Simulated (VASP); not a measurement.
# Bi₂Se₃: 2 changes to a working input (charged layer)

Bi₂Se₃, sheet, 5 atoms in the cell. LDA; PAW potentials Se, Bi_d (LDA set).

This input works:

INCAR.step1:
```
SYSTEM = Bi2Se3
PREC = Accurate
ENCUT = 320
EDIFF = 1E-6
ISMEAR = 0
SIGMA = 0.05
LREAL = .FALSE.
LASPH = .TRUE.
ALGO = Normal
NELM = 150
LWAVE = .FALSE.
LCHARG = .FALSE.
GGA = CA
KPAR = 4
KERNEL_TRUNCATION/LTRUNCATE = .TRUE.
KERNEL_TRUNCATION/IDIMENSIONALITY = 2
KERNEL_TRUNCATION/ISURFACE = 3
KERNEL_TRUNCATION/LCOARSEN = .FALSE.
```

INCAR.step2, as INCAR.step1 but for:
```
+ NELECT = 47.95
```

INCAR.step3 changes the same tag again: NELECT = 47.975.

KPOINTS:
```
Automatic mesh
0
Gamma
  9 9 1
  0 0 0
```

POSCAR:
```
Bi2Se3
1.0
    4.0828624148      0.0000000000      0.0000000000
    2.0414312074      3.5358625714      0.0000000000
    0.0000000000      0.0000000000     20.9433002932
Se Bi
3 2
Direct
    0.0000000000      0.0000000000      0.5000000000
    0.3333333333      0.3333333333      0.6657642348
    0.6666666667      0.6666666667      0.3342357652
    0.3333333333      0.3333333333      0.4086490895
    0.6666666667      0.6666666667      0.5913509105
```

Commands (each step's output is kept before the next begins):
```
cat potpaw_LDA.64/Se/POTCAR potpaw_LDA.64/Bi_d/POTCAR > POTCAR
cp INCAR.step1 INCAR
mpirun -np 4 vasp_std > vasp.out
rm WAVECAR CHG
cp INCAR.step2 INCAR
mpirun -np 4 vasp_std > vasp.out
rm WAVECAR CHG
cp INCAR.step3 INCAR
mpirun -np 4 vasp_std > vasp.out
```

Change A:

```
(all steps)
- KERNEL_TRUNCATION/LTRUNCATE = True
- KERNEL_TRUNCATION/IDIMENSIONALITY = 2
- KERNEL_TRUNCATION/ISURFACE = 3
- KERNEL_TRUNCATION/LCOARSEN = False
+ LDIPOL = True
+ IDIPOL = 3
+ DIPOL = 0.5 0.5 0.5
+ AMIN = 0.01
```

Change B:

```
(all steps)
- KERNEL_TRUNCATION/ISURFACE = 3
+ KERNEL_TRUNCATION/ISURFACE = 1
```

How does each of the changed runs end?

## Answer

- A: VASP stops with «LDIPOL = .TRUE. must be selected only for cubic supercells, since the quadrupole corrections are currently only implemented for this specific geometry. Please change your box, or set LDIPOL=.FALSE». LDIPOL on a charged cell that isn't cubic.
- B: The run ends normally, but its results are wrong: energies over the neutral cell off by up to 0.3171 eV. Truncation along an axis in the plane.

ISURFACE names the axis normal to the slab, along which the Coulomb kernel is cut.

The working inputs serve as the yardstick here. Their own meshes and cutoffs needn't be converged.
